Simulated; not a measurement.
Fe2O3:

```
Fe O
1.0
     4.36155   -2.51777    0.00000
     4.36155    2.51777    0.00000
    -2.90627    0.00000    4.58386
Fe O
4 6
Direct
  0.85527 0.35527 0.06581
  0.64473 0.14473 0.43419
  0.14473 0.64473 0.93419
  0.35527 0.85527 0.56581
  0.75700 0.94500 0.75200
  0.05500 0.24300 0.74800
  0.24300 0.05500 0.24800
  0.94500 0.75700 0.25200
  0.44100 0.55900 0.75000
  0.55900 0.44100 0.25000
```

| Item | Value |
| --- | --- |
| Program | unnamed code |
| Task | relaxation of cell and atoms |
| Functional | PBEsol |
| Potentials or basis | built-in PAW |
| Cutoff | 420 eV (not typed: the program's choice for these potentials) |
| k mesh | 7 × 7 × 6 |
| Occupations | fermi-dirac, width 0.05 eV |
| Spin | collinear spin, ferromagnetic start |
| Starting moments | [3.0, 3.0, 3.0, 3.0, 0.0, 0.0, 0.0, 0.0, 0.0, 0.0] μB |

At the start: volume 10.07 Å³/atom.

Q: Where does the relaxation end?

A: It ends after 11 steps and the volume is 8.40 Å³/atom (-16.5 %); space group C2/c (No. 15, to 0.05 Å); moment 4.00 μB per cell.

The path:
```tsv
step	energy change (eV)	largest force (eV/Å)	volume (Å³)
1	0.0000	0.9549	100.67
2	-0.5359	0.9274	97.22
3	-1.7307	0.8466	86.29
4	-1.9313	0.2848	85.21
5	-1.9605	0.0558	83.63
6	-1.9622	0.0417	84.26
7	-1.9624	0.0371	84.25
8	-1.9626	0.0069	84.24
9	-1.9214	0.0064	84.24
10	-1.9234	0.0029	84.02
11	-1.9219	0.0029	84.02
```

Final structure:
```
CELL_PARAMETERS angstrom
4.08938 -2.33652 -0.01250
4.08938 2.33652 -0.01250
-2.73805 0.00000 4.40529
ATOMIC_POSITIONS crystal
Fe 0.84383 0.34382 0.03599
Fe 0.65618 0.15617 0.46401
Fe 0.15617 0.65618 0.96401
Fe 0.34382 0.84383 0.53599
O 0.74890 0.93541 0.74638
O 0.06459 0.25110 0.75362
O 0.25110 0.06459 0.25362
O 0.93541 0.74890 0.24638
O 0.43474 0.56526 0.75000
O 0.56526 0.43474 0.25000
```

Caveat: the volume moved by over 15 %; the plane-wave basis is chosen anew once the cell has moved, so the energies of steps on either side of that aren't comparable; the pressure holds a Pulay correction of +1.1 GPa for the finite cutoff; only a ferromagnetic start was run, and an antiferromagnetic order may lie lower in energy; the PAW data sets come from PBE, with cores solved anew for the run's functional, which leaves a small shift of forces and pressure.

Time and hardware: the PBEsol cell relaxation behind this (10 atoms in its input) needed 5.9 min of wall time on 4 threads of Arm Neoverse V2, with a peak memory of 1.1 GiB. The command was `dft run input.yaml --threads 4 --pin off --max-ram 11264MiB --backend cpu --events-out ev --progress --plain --runs-dir out`. The host was shared, and the program was a development build.
